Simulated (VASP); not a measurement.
The system is V2Si.

```xyz
3
Lattice="3.2053 0.0000 0.0000 -1.6026 2.7759 0.0000 0.0000 0.0000 5.0965" Properties=species:S:1:pos:R:3 pbc="T T T"
V     1.6026    0.9253    3.8244
V     0.0000    1.8506    1.2720
Si    0.0000    0.0000    0.0000
```

The cell comes from a database or a generator and needn't be the stable form of this composition.

The cell isn't the ideal one: C -> Si, Nb -> V on all its sites, in the parent's cell.

* Program: VASP 6.6.1
* Task: relaxation of cell and atoms
* Functional: PBE
* Potentials or basis: VASP PAW PBE potentials, release 64 (V_sv, Si)
* Cutoff: 600 eV
* k mesh: 9 × 9 × 4
* Occupations: gaussian, width 0.1 eV
* Spin: no spin polarisation

At the start: pressure 12.2 GPa; volume 15.12 Å³/atom.

**Question.** How do energy, volume and symmetry change on relaxing?

**Answer.** Over 18 steps the energy falls by 523.8 meV/atom and the volume is 13.98 Å³/atom (-7.5 %); space group P-3m1 (No. 164, to 0.05 Å).

The path:
```tsv
step	energy change (eV)	largest force (eV/Å)	pressure (GPa)	volume (Å³)
1	0.0000	3.4005	12.16	45.35
2	-0.4352	0.7964	-16.31	53.28
3	-0.5372	1.4349	-9.90	50.56
4	-1.0703	1.0496	-6.77	46.73
5	-1.2077	0.6087	1.40	43.11
6	-1.2347	0.2920	-2.33	44.43
7	-1.2394	0.0937	-1.55	44.08
8	-1.2392	0.0183	-1.17	43.96
9	-1.3037	0.1059	1.54	42.93
10	-1.3575	0.5285	7.88	40.94
11	-1.3857	0.5521	6.94	41.05
12	-1.4601	0.7118	4.49	41.35
13	-1.5468	0.5823	0.89	41.80
14	-1.5539	0.4418	-0.39	41.93
15	-1.5545	0.4993	0.07	41.88
16	-1.5548	0.4854	-0.06	41.89
17	-1.5620	0.3609	0.03	41.90
18	-1.5715	0.0047	0.20	41.93
```

Final structure:
```
V Si
1.0
     2.89987    0.00000    0.00000
    -1.44994    2.51136    0.00000
     0.00000    0.00000    5.75772
V Si
2 1
Direct
  0.66667 0.33333 0.65931
  0.33333 0.66667 0.34069
  0.00000 0.00000 0.00000
```

The PBE cell relaxation behind this (3 atoms in its input) needed 3.8 min on one MPI rank of Intel Xeon 6975P-C (Granite Rapids). The command was `mpirun -np 1 vasp_std > vasp.out`. The host was shared, so the time is rough.
